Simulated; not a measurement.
From input file to script: SrGeO3, space group Pm-3m.

```yaml
crystal:
  lattice:
    bravais: cubic
    a: 3.7978
  space_group: 221
  atoms:
    - { symbol: Sr, position: [0.0, 0.0, 0.0] }
    - { symbol: Ge, position: [0.5, 0.5, 0.5] }
    - { symbol: O, position: [0.0, 0.5, 0.5] }
basis:
  ecutwfc: 450.0
kpoints:
  mp_grid:
    grid: [5, 5, 5]
    shift: [0.0, 0.0, 0.0]
hamiltonian:
  xc: lda
scf:
  occupations:
    method: fixed
dielectric: {}
```

`eps_srgeo3.py`:
```python
'''Response of SrGeO3 to an electric field.'''

import warnings

import dft as az
import numpy as np


def main() -> None:
    warnings.simplefilter('ignore', az.DeckWarning)

    cell = (
        az.Lattice.cubic(3.7978)
        .space_group(221)
        .atom('Sr', (0.0, 0.0, 0.0))
        .atom('Ge', (0.5, 0.5, 0.5))
        .atom('O', (0.0, 0.5, 0.5))
    )

    # an insulator: whole occupations
    calculation = (
        cell.calculation()
        .functional('LDA')  # level of theory
        .basis(450)  # a bare number is in eV
        .kpoints(5, center='gamma')  # finer meshes matter most for metals
        .occupations('fixed')  # no smearing
        .dielectric()
    )
    result = calculation.run(threads=1)
    response = result.dielectric
    eps = np.asarray(response.eps_inf)

    print('eps_inf')
    print(np.round(eps, 3) + 0.0)
    for index, (site, z) in enumerate(zip(result.lattice.sites, response.zstar_e)):
        print('Born charge tensor of', site.symbol, index)
        print(np.round(z, 3) + 0.0)
    print(f'charge neutrality missed by {response.zstar_sum_residual_pre_e:.4f} e before the sum rule')


if __name__ == '__main__':
    main()
```

Output of `python eps_srgeo3.py`:
```text
eps_inf
[[4.969 0.    0.   ]
 [0.    4.969 0.   ]
 [0.    0.    4.969]]
Born charge tensor of Sr 0
[[2.581 0.    0.   ]
 [0.    2.581 0.   ]
 [0.    0.    2.581]]
Born charge tensor of Ge 1
[[4.563 0.    0.   ]
 [0.    4.563 0.   ]
 [0.    0.    4.563]]
Born charge tensor of O 2
[[-3.755  0.     0.   ]
 [ 0.    -1.695  0.   ]
 [ 0.     0.    -1.695]]
Born charge tensor of O 3
[[-1.695  0.     0.   ]
 [ 0.    -3.755  0.   ]
 [ 0.     0.    -1.695]]
Born charge tensor of O 4
[[-1.695  0.     0.   ]
 [ 0.    -1.695  0.   ]
 [ 0.     0.    -3.755]]
charge neutrality missed by 0.0010 e before the sum rule
```

Notes:
- The Fermi level of a run with fixed occupations marks the highest occupied state on its mesh, not mid-gap.
- The starting cell is as deposited in a crystallographic database; the results hold for this polymorph, which needn't be the stable one.
- This is the electronic (clamped-ion) response; a semilocal gap that is too small tends to raise it. The typed mesh is that of the SCF; the response is solved on denser meshes that the run picks.
- Run time: 24 s on 1 thread of Intel(R) Xeon(R) 6975P-C (Granite Rapids), with other jobs on the host, peak memory 0.58 GiB.

(Lines on the test bed's own set-up are left out of the output.)
